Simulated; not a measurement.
# FeSb (P6_3/mmc): convergence with wavefunction cutoff

Aim: find how far wavefunction cutoff must go before the results for FeSb settle, at PBEsol. This setting moves, with any that are tied to it; all else stays.

Program: an electronic-structure code. These are calculated values, not measurements. Logs are shortened: lines on timing, memory, paths and dates and some standing lists are left out, and cuts for length are marked.

### Step 1. The crystal as given

It takes space group P6_3/mmc (No. 194, hexagonal). Conventional cell: a = 4.060 Å, b = 4.060 Å, c = 5.130 Å, α = 90.00°, β = 90.00°, γ = 120.00°. Around Sb (site symmetry -6m2) lie 6 Fe at 2.67 Å. Fe (site symmetry -3m) is surrounded by 2 Fe at 2.56 Å and 6 Sb at 2.67 Å.

### Step 2. With wavefunction cutoff 400 eV

Input file input.yaml:

```yaml
crystal:
  lattice:
    - [4.06, 0.0, 0.0]
    - [-2.03, 3.5160631394, 0.0]
    - [0.0, 0.0, 5.13]
  atoms:
    - { symbol: Sb, position: [0.6666666667, 0.3333333333, 0.75] }
    - { symbol: Sb, position: [0.3333333333, 0.6666666667, 0.25] }
    - { symbol: Fe, position: [0.0, 0.0, 0.5], spin: 3.0 }
    - { symbol: Fe, position: [0.0, 0.0, 0.0], spin: 3.0 }
hamiltonian:
  xc: pbesol
  pseudopotentials: { kind: paw, level: accurate }
magnetization:
  spin_polarized: true
kpoints:
  mp_grid: { grid: [6, 6, 5] }
scf:
  occupations: { method: methfessel_paxton, width: 0.05 }
output:
  forces: true
  stress: true
  eigenvalues: true
basis:
  ecutwfc: "400 eV"
```

Potentials or basis: built-in PAW earlier set.

Launch:

```
dft run input.yaml --threads 2 --pin off --max-ram 5632MiB --backend cpu --events-out ev --progress --plain --runs-dir out
```

Standard output:

```text
Warning: basis.ecutwfc = 400 eV is below the records' recommended 950 eV, and the density's cutoff is lower with it unless basis.ecutrho_ratio is high enough to keep the records' density cutoff: compare with a run at a higher cutoff
Warning: RAYON_NUM_THREADS=2 ignored (pool sized by the plan → 2); use --threads N
Engine: dft, aarch64-unknown-linux-gnu
Pseudopotentials: kind: paw, level: accurate
Pseudopotential: Sb, paw, valence charge 15, recommended cutoff 430 eV (normal), Sb.paw#accurate
Pseudopotential: Fe, paw, valence charge 16, recommended cutoff 950 eV (high), Fe.paw
Functional definition: PBEsol
  exchange = pbesol_x
  correlation = pbesol_c
Crystal: 4 atoms, lattice volume = 73.232 Å³
Basis set: ecut = 400 eV, 1349 PW (Γ), exchange–correlation on 54×54×72 points (8 copies of the dense FFT grid, shifted against one another)
Bands: 41, of which v1, the nominal top of the filled ones, is band 31 counted from 1 (30 counted from 0)
Symmetry: 24 space group operations
Space group: P63/mmc (ITA 194), of the structure as read, at distance tolerance 4.2e-5 Å
Magnetic group: BNS 194.263 (UNI 1493), of the structure as read, at distance tolerance 4.2e-5 Å
k-points: 21 of 180
Non-local potential: Sb, projectors of the file, l = 0: 3, l = 1: 3, l = 2: 3, l = 3: 2, l = 4: 1
Non-local potential: Fe, projectors of the file, l = 0: 3, l = 1: 3, l = 2: 3, l = 3: 2
PAW form: soft (Blöchl's): semilocal exchange-correlation on the pseudo side does not see the compensation charge
PAW frozen core: Sb, regenerated for the run's functional, and the local potential with it (the file was generated under x = pbe(κ = 0.804, μ = 0.2195149727645171), c = pbe(β = 0.06672455060314922))
PAW frozen core: Fe, regenerated for the run's functional, and the local potential with it (the file was generated under x = pbe(κ = 0.804, μ = 0.2195149727645171), c = pbe(β = 0.06672455060314922))
PAW one-centre angular grid: Sb, 590 points (default); XC on 64 Gauss nodes
PAW one-centre angular grid: Fe, 590 points (default); XC on 64 Gauss nodes
Initial density: superposition of atomic densities (chi_scale 0.1, normalization cell)
Starting moments: Σ|m| = 6 μB on 2 of 4 sites
Initial wavefunctions: pseudopotential atomic-orbital guess
Functional: x = pbesol(κ = 0.804, μ = 0.12345679012345678), c = pbesol(β = 0.046)
SCF iter   1: F=—  HF=-21711.302216 eV  |F-HF|=—  |Δ(HF+E_count)|=         —  Δρ=8.89e-2 (↑8.89e-2 ↓6.32e-2)  dr2=2.64e0  dr2_m=3.12e0  M=3.196 μB ∫|m|=3.679 μB  β_m=0.30  ethr=3.10e-3  ⟨swp⟩=5.6  Hψ=5661  notcnv=0  defer=2
Mixer restart at iter 1: flushing history
preconditioner: auto → Kerker (q_TF=auto, 2.654 Å⁻¹)  [metal: Δε(μ)=0.007 eV  Ē_g=18.350 eV  σ=0.050 eV  W_gap=0.08  n_scr=22 (ndim 8)  ℏωp=29.4 eV  f_vac=0.000  D(μ)=3.66/eV (n_scr^D=22)]
spin=Collinear: Kerker preconditioning applied to the charge; magnetization (m = ρ↑ − ρ↓) channel mixes plain (no charge-response kernel on spin).
SCF iter   2: F=—  HF=-21709.983768 eV  |F-HF|=—  |Δ(HF+E_count)|=         —  Δρ=6.05e-2 (↑5.62e-2 ↓6.05e-2)  dr2=2.26e0  dr2_m=1.92e0  M=2.920 μB ∫|m|=3.456 μB  β_m=0.30  ethr=3.10e-3  ⟨swp⟩=2.2  Hψ=2814  notcnv=0  defer=144
[... 26 lines left out ...]
SCF iter  26: F=-21709.261893 eV  HF=-21709.261892 eV  |F-HF|=8.73e-7  |Δ(HF+E_count)|=   2.81e-6  S|Δr|=    0.00e0  Δρ=7.75e-5 (↑5.74e-5 ↓7.75e-5)  dr2=2.07e-6  dr2_m=2.38e-6  M=2.376 μB ∫|m|=2.942 μB  β_m=0.39  ethr=4.66e-10  ⟨swp⟩=2.3  Hψ=2897  notcnv=0  defer=150
SCF iter  27: F=-21709.261883 eV  HF=-21709.261878 eV  |F-HF|=4.19e-6  |Δ(HF+E_count)|=   1.32e-5  S|Δr|=    0.00e0  Δρ=1.57e-4 (↑1.57e-4 ↓1.41e-4)  dr2=7.39e-7  dr2_m=1.47e-5  M=2.384 μB ∫|m|=2.954 μB  β_m=0.92  ethr=4.66e-10  ⟨swp⟩=3.0  Hψ=3192  notcnv=0  defer=150
SCF iter  28: F=-21709.261893 eV  HF=-21709.261894 eV  |F-HF|=1.63e-6  |Δ(HF+E_count)|=   1.57e-5  S|Δr|=    0.00e0  Δρ=7.73e-5 (↑3.41e-5 ↓7.73e-5)  dr2=1.94e-6  dr2_m=1.66e-6  M=2.377 μB ∫|m|=2.943 μB  β_m=0.87  ethr=4.66e-10  ⟨swp⟩=3.0  Hψ=3164  notcnv=0  defer=150
SCF iter  29: F=-21709.261892 eV  HF=-21709.261895 eV  |F-HF|=3.51e-6  |Δ(HF+E_count)|=   1.13e-6  S|Δr|=    0.00e0  Δρ=3.42e-5 (↑3.25e-5 ↓3.42e-5)  dr2=3.23e-6  dr2_m=5.15e-8  M=2.375 μB ∫|m|=2.940 μB  β_m=0.70  ethr=4.66e-10  ⟨swp⟩=2.4  Hψ=2930  notcnv=0  defer=150
SCF iter  30: F=-21709.261895 eV  HF=-21709.261895 eV  |F-HF|=8.85e-8  |Δ(HF+E_count)|=   3.69e-7  S|Δr|=    0.00e0  Δρ=9.31e-6 (↑3.95e-6 ↓9.31e-6)  dr2=9.59e-8  dr2_m=1.18e-8  M=2.375 μB ∫|m|=2.939 μB  β_m=0.85  ethr=1.61e-10  ⟨swp⟩=7.0  Hψ=6530  notcnv=0
SCF iter  31: F=-21709.261895 eV  HF=-21709.261895 eV  |F-HF|=2.76e-9  |Δ(HF+E_count)|=   7.63e-9  S|Δr|=    0.00e0  Δρ=1.72e-6 (↑1.41e-6 ↓1.72e-6)  dr2=3.49e-9  dr2_m=6.65e-10  M=2.375 μB ∫|m|=2.939 μB  ethr=1.55e-10  ⟨swp⟩=3.0  Hψ=3714  notcnv=0
SCF 1 converged in 31 iterations: F = -21709.261895 eV  dr2 = 3.49e-9
this state was not tested for a lower state beside it, because cold or Methfessel-Paxton smearing, or corrected tetrahedra, fill the levels in a way that the test cannot read (fill_not_monotonic; see scf.lower_state_search)
SCF converged after 31 iterations
Magnetization: 2.3749 μB (32.1875 up, 29.8125 down)
Absolute magnetization: 2.9377 μB (∫|ρ↑−ρ↓|, with the PAW one-centre terms)
Spin contamination: 0.0837 ħ² per cell (⟨S²⟩ above its minimum at these occupations)
Per-site moments (μB) at R_I (Å): [(-0.06187018518262028, 1.1021811334739477), (-0.061870185182620344, 1.102181133473948), (1.2997463007136285, 1.0580625), (1.2997463007136276, 1.0580625)]
Free energy (F): -21709.261895 eV
Harris-Foulkes:  -21709.261895 eV  (|F-HF|=2.76e-9)
Internal energy: -21709.261857 eV  (E = F + TS)
E sigma→0 (E₀):  -21709.261885 eV
Entropy (-TS):   -0.000038 eV (-0.010 meV/atom)
Fermi energy:    14.034341 eV
--- Per-component energies (eV) ---
  E_band       = -784.700422
  E_kinetic    = 1676.406683
  E_local      = -9410.398629  (includes V_loc(G=0)·N_el)
  E_nonlocal   = 2077.169482
  E_hartree    = 3349.473717
  E_xc         = -1075.760313
  E_vxc        = -611.444339  (∫ρ·V_xc dr)
  E_paw        = -10978.193751  (= ΣΔE_a, less E_core_relax)
  E_vpaw       = -1215.384718  (= ΣTr[D̂ρ^β], less what the cores' own moments, if any, meet on the grid)
  E_core_relax = -0.000261  (the energy of the cores' relaxation)
  E_aug_tail   = -0.000411  (compensation charges beyond the density's cutoff)
  E_ewald      = -7348.979566
  E_core_change = 1.021192  (= ΣΔE_core)
  E_smearing   = -0.000038  (= −TS)
  E_closure    = -0.000000  (closes the sum)
  Σ components = -21709.261895   (vs F -21709.261895, Δ=0.00e0)
--- Forces (eV/Å), atoms counted from 1 ---
  atom   1  Sb     0.00000000    -0.00000000     0.00000000
  atom   2  Sb     0.00000000     0.00000000     0.00000000
  atom   3  Fe     0.00000000    -0.00000000     0.00000000
  atom   4  Fe     0.00000000    -0.00000000    -0.00000000
  max |Σ_I F_I| component: 4.63e-18 eV/Å
--- Stress (GPa, compression-positive) ---
       -9.258817      -0.000000       0.000000
       -0.000000      -9.258817      -0.000000
        0.000000      -0.000000     -12.721291
  P = ⅓ Tr σ = -10.4130 GPa (-104.130 kbar)
--- Band table (eV; the first three rows and the last of 42) ---
  k-point 0 ↑: bands = ["-74.1337", "-74.1145", "-40.4815", "-40.2524", "-40.0525", "-40.0525", "-40.0336", "-40.0336", "-14.8326", "-14.8326", "-14.8169", "-14.8012", "-14.7801", "-14.7801", "-14.7586", "-14.7586", "-14.7568", "-14.7568", "1.8409", "6.1352", "8.5654", "10.3511", "10.3511", "11.3327", "11.6696", "11.6696", "12.4909", "12.4909", "13.3084", "13.3084", "14.8067", "14.8067", "14.8548", "17.1049", "17.1049", "17.1361", "17.9673", "19.7154", "20.5906", "20.5906", "22.5114"]
  k-point 1 ↑: bands = ["-74.1319", "-74.1163", "-40.4463", "-40.2992", "-40.0455", "-40.0455", "-40.0455", "-40.0455", "-14.8292", "-14.8292", "-14.8153", "-14.8027", "-14.7887", "-14.7887", "-14.7556", "-14.7556", "-14.7549", "-14.7549", "2.0636", "5.1518", "9.7419", "10.5102", "10.5102", "11.3377", "11.8216", "11.8216", "12.2215", "12.2215", "12.9397", "12.9397", "14.5761", "15.3293", "15.3293", "16.9356", "17.0204", "17.0204", "17.6637", "19.9972", "20.2780", "20.2780", "21.5866"]
  k-point 2 ↑: bands = ["-74.1270", "-74.1211", "-40.4031", "-40.3325", "-40.0417", "-40.0417", "-40.0399", "-40.0399", "-14.8191", "-14.8191", "-14.8111", "-14.8063", "-14.8043", "-14.8043", "-14.7529", "-14.7529", "-14.7520", "-14.7520", "2.7237", "3.7877", "10.9387", "10.9387", "11.3612", "11.5828", "11.5828", "11.7634", "12.1223", "12.1223", "12.5559", "12.5559", "14.2467", "15.2321", "16.1869", "16.1869", "16.7993", "16.7993", "18.9135", "20.0240", "20.0240", "20.1619", "20.4633"]
  k-point 20 ↓: bands = ["-72.7132", "-72.7070", "-38.8383", "-38.7663", "-38.7248", "-38.7248", "-38.7218", "-38.7218", "-14.8386", "-14.8386", "-14.8365", "-14.8133", "-14.8060", "-14.8060", "-14.7744", "-14.7718", "-14.7718", "-14.7685", "4.7802", "4.7802", "9.1685", "9.1685", "9.2462", "10.4281", "12.5236", "12.5236", "13.1320", "13.5933", "13.7447", "13.7447", "14.4530", "14.4530", "14.6076", "14.6076", "18.5530", "18.5530", "21.7856", "21.9036", "22.2274", "22.2274", "22.8850"]
```

Wall time 11 s (2 threads of Arm Neoverse V2, shared host); peak memory 0.44 GiB.

What came out:

```yaml
Free_energy: -21709.2619 eV
Pressure: -10.4 GPa
Band_gap_on_the_k_mesh: none (metal or under the smearing width)
Net_moment: 2.37 μB per cell
Absolute_moment: 2.94 μB per cell
Site_moments: Sb -0.06; Fe +1.30 μB
```

### Step 3. With wavefunction cutoff 500 eV

Changes to input.yaml since step 2:

```diff
@@ -24,2 +24,2 @@
 basis:
-  ecutwfc: "400 eV"
+  ecutwfc: "500 eV"
```

Potentials or basis: built-in PAW earlier set.

Launch:

```
dft run input.yaml --threads 2 --pin off --max-ram 5632MiB --backend cpu --events-out ev --progress --plain --runs-dir out
```

It took 8.9 s on 2 threads of Arm Neoverse V2, shared host; peak memory 0.47 GiB.

Results:

| Item | Value |
| --- | --- |
| Free energy | -21716.5206 eV |
| Pressure | -9.3 GPa |
| Band gap on the k mesh | none (metal or under the smearing width) |
| Net moment | 3.15 μB per cell |
| Absolute moment | 3.71 μB per cell |
| Site moments | Sb -0.06; Fe +1.67 μB |

### Step 4. With wavefunction cutoff 600 eV

Changes to input.yaml since step 3:

```diff
@@ -24,2 +24,2 @@
 basis:
-  ecutwfc: "500 eV"
+  ecutwfc: "600 eV"
```

Launch:

```
dft run input.yaml --threads 2 --pin off --max-ram 5632MiB --backend cpu --events-out ev --progress --plain --runs-dir out
```

It took 11 s on 2 threads of Arm Neoverse V2, shared host; peak memory 0.53 GiB.

Results:

```
Free energy            : -21717.9359 eV
Pressure               : -8.8 GPa
Band gap on the k mesh : none (metal or under the smearing width)
Net moment             : 3.18 μB per cell
Absolute moment        : 3.74 μB per cell
Site moments           : Sb -0.06; Fe +1.69 μB
```

### Step 5. With wavefunction cutoff 700 eV

Changes to input.yaml since step 4:

```diff
@@ -24,2 +24,2 @@
 basis:
-  ecutwfc: "600 eV"
+  ecutwfc: "700 eV"
```

Launch:

```
dft run input.yaml --threads 2 --pin off --max-ram 5632MiB --backend cpu --events-out ev --progress --plain --runs-dir out
```

Wall time 12 s (2 threads of Arm Neoverse V2, shared host); peak memory 0.58 GiB.

What came out:

| Quantity | Value |
| --- | --- |
| Free energy | -21718.1777 eV |
| Pressure | -8.7 GPa |
| Band gap on the k mesh | none (metal or under the smearing width) |
| Net moment | 3.20 μB per cell |
| Absolute moment | 3.76 μB per cell |
| Site moments | Sb -0.06; Fe +1.70 μB |

### Step 6. With wavefunction cutoff 850 eV

Changes to input.yaml since step 5:

```diff
@@ -24,2 +24,2 @@
 basis:
-  ecutwfc: "700 eV"
+  ecutwfc: "850 eV"
```

Potentials or basis: built-in PAW earlier set.

Launch:

```
dft run input.yaml --threads 2 --pin off --max-ram 5632MiB --backend cpu --events-out ev --progress --plain --runs-dir out
```

Run time: 16 s. Hardware: 2 threads of Arm Neoverse V2, shared host; peak memory 0.67 GiB.

Results (log left out):

```yaml
Free_energy: -21718.2100 eV
Pressure: -8.6 GPa
Band_gap_on_the_k_mesh: none (metal or under the smearing width)
Net_moment: 3.20 μB per cell
Absolute_moment: 3.76 μB per cell
Site_moments: Sb -0.06; Fe +1.70 μB
```

### Step 7. With wavefunction cutoff 1000 eV

Changes to input.yaml since step 6:

```diff
@@ -24,2 +24,2 @@
 basis:
-  ecutwfc: "850 eV"
+  ecutwfc: "1000 eV"
```

Launch:

```
dft run input.yaml --threads 2 --pin off --max-ram 5632MiB --backend cpu --events-out ev --progress --plain --runs-dir out
```

It took 19 s on 2 threads of Arm Neoverse V2, shared host; peak memory 0.78 GiB.

It converged, with:

```yaml
Free_energy: -21718.2107 eV
Pressure: -8.6 GPa
Band_gap_on_the_k_mesh: none (metal or under the smearing width)
Net_moment: 3.20 μB per cell
Absolute_moment: 3.76 μB per cell
Site_moments: Sb -0.06; Fe +1.70 μB
```

### Step 8. With wavefunction cutoff 1200 eV

Changes to input.yaml since step 7:

```diff
@@ -24,2 +24,2 @@
 basis:
-  ecutwfc: "1000 eV"
+  ecutwfc: "1200 eV"
```

Launch:

```
dft run input.yaml --threads 2 --pin off --max-ram 5632MiB --backend cpu --events-out ev --progress --plain --runs-dir out
```

Run time: 25 s. Hardware: 2 threads of Arm Neoverse V2, shared host; peak memory 0.91 GiB.

Results (log left out):

* Free energy: -21718.2109 eV
* Pressure: -8.6 GPa
* Band gap on the k mesh: none (metal or under the smearing width)
* Net moment: 3.20 μB per cell
* Absolute moment: 3.76 μB per cell
* Site moments: Sb -0.06; Fe +1.70 μB

### Step 9. With wavefunction cutoff 1400 eV

Changes to input.yaml since step 8:

```diff
@@ -24,2 +24,2 @@
 basis:
-  ecutwfc: "1200 eV"
+  ecutwfc: "1400 eV"
```

Potentials or basis: built-in PAW earlier set.

Launch:

```
dft run input.yaml --threads 2 --pin off --max-ram 5632MiB --backend cpu --events-out ev --progress --plain --runs-dir out
```

Wall time 32 s (2 threads of Arm Neoverse V2, shared host); peak memory 1 GiB.

The run converged. Its results:

* Free energy: -21718.2110 eV
* Pressure: -8.6 GPa
* Band gap on the k mesh: none (metal or under the smearing width)
* Net moment: 3.20 μB per cell
* Absolute moment: 3.76 μB per cell
* Site moments: Sb -0.06; Fe +1.70 μB

### Step 10. With wavefunction cutoff 1700 eV

Changes to input.yaml since step 9:

```diff
@@ -24,2 +24,2 @@
 basis:
-  ecutwfc: "1400 eV"
+  ecutwfc: "1700 eV"
```

Launch:

```
dft run input.yaml --threads 2 --pin off --max-ram 5632MiB --backend cpu --events-out ev --progress --plain --runs-dir out
```

Run time: 43 s. Hardware: 2 threads of Arm Neoverse V2, shared host; peak memory 1.3 GiB.

Results (log left out):

```yaml
Free_energy: -21718.2110 eV
Pressure: -8.6 GPa
Band_gap_on_the_k_mesh: none (metal or under the smearing width)
Net_moment: 3.20 μB per cell
Absolute_moment: 3.76 μB per cell
Site_moments: Sb -0.06; Fe +1.70 μB
```

### Step 11. The series at a glance

```csv
wavefunction cutoff,"energy less the tightest run, at zero smearing (meV/atom)",pressure (GPa),absolute moment (μB),SCF cycles,CPU time (s),peak memory (GiB)
400 eV,2237.32,-10.41,2.94,31,21,0.44
500 eV,422.61,-9.30,3.71,15,17,0.47
600 eV,68.76,-8.83,3.74,15,21,0.53
700 eV,8.33,-8.65,3.76,15,24,0.58
850 eV,0.26,-8.64,3.76,15,31,0.67
1000 eV,0.10,-8.64,3.76,15,38,0.78
1200 eV,0.04,-8.64,3.76,15,48,0.91
1400 eV,0.02,-8.64,3.76,15,62,1
1700 eV,0.00,-8.64,3.76,15,83,1.3
```

Against the tightest run, the energy stays within 1 meV/atom from 850 eV on; the pressure stays within 0.1 GPa from 700 eV on; the absolute moment stays within 0.02 μB from 600 eV on. The tightest run that finished is the yardstick and may itself not be fully converged.

Caveats: only a ferromagnetic start was run, and an antiferromagnetic order may lie lower in energy; the PAW data sets come from PBE, with cores solved anew for the run's functional, which leaves a small shift of forces and pressure.
